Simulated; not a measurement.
Li2Se, DFT, LDA, all-electron LAPW, scalar-relativistic, run on 1 thread of Intel(R) Xeon(R) 6975P-C (Granite Rapids) on a shared host.

The cell comes from COD entry 1011373, which wasn't checked; take it as a given geometry. The listed cell was then made from it by scaling, straining or moving an atom.

Command: `dft run input.yaml --threads 1 --pin off --max-ram 4096MiB --backend cpu --events-out ev --progress --plain --runs-dir out`

```yaml
crystal:
  lattice:
    - [-0.030025, 2.9874875, 2.9874875]
    - [2.9874875, -0.030025, 2.9874875]
    - [2.9874875, 2.9874875, -0.030025]
  atoms:
    - { symbol: Li, position: [0.25, 0.25, 0.25] }
    - { symbol: Li, position: [0.75, 0.75, 0.75] }
    - { symbol: Se, position: [0.0, 0.0, 0.0] }
kpoints:
  mp_grid: { grid: [9, 9, 9] }
  band_path:
    path:
      - [0.0, 0.0, 0.0]
      - [0.5, 0.5, 0.5]
      - [0.2525443832, 0.5, 0.7474556168]
      - [-0.2525443832, 0.2525443832, 0.5]
      - [0.0, 0.0, 0.5]
      - [0.0, 0.0, 0.0]
      - [-0.3762721916, 0.0, 0.3762721916]
      - [0.0, 0.3762721916, 0.6237278084]
      - [0.0, 0.5, 0.5]
    npoints: 5
scf:
  occupations: { method: fermi_dirac, width: 0.03 }
hamiltonian:
  xc: lda
  pseudopotentials: { kind: all_electron, lapw: { basis_error: 0.001 } }
output:
  forces: true
  stress: true
  eigenvalues: true
```

**Question.** How large is the problem that the program sets up?

**Answer.** 85 irreducible k-points, 283 plane waves at Γ, 19 bands.

**Question.** About how long does it take, and how much memory does it use?

**Answer.** 7 s of wall time for 6 SCF iterations, with a peak of 0.37 GiB. Times on shared machines scatter by tens of per cent.
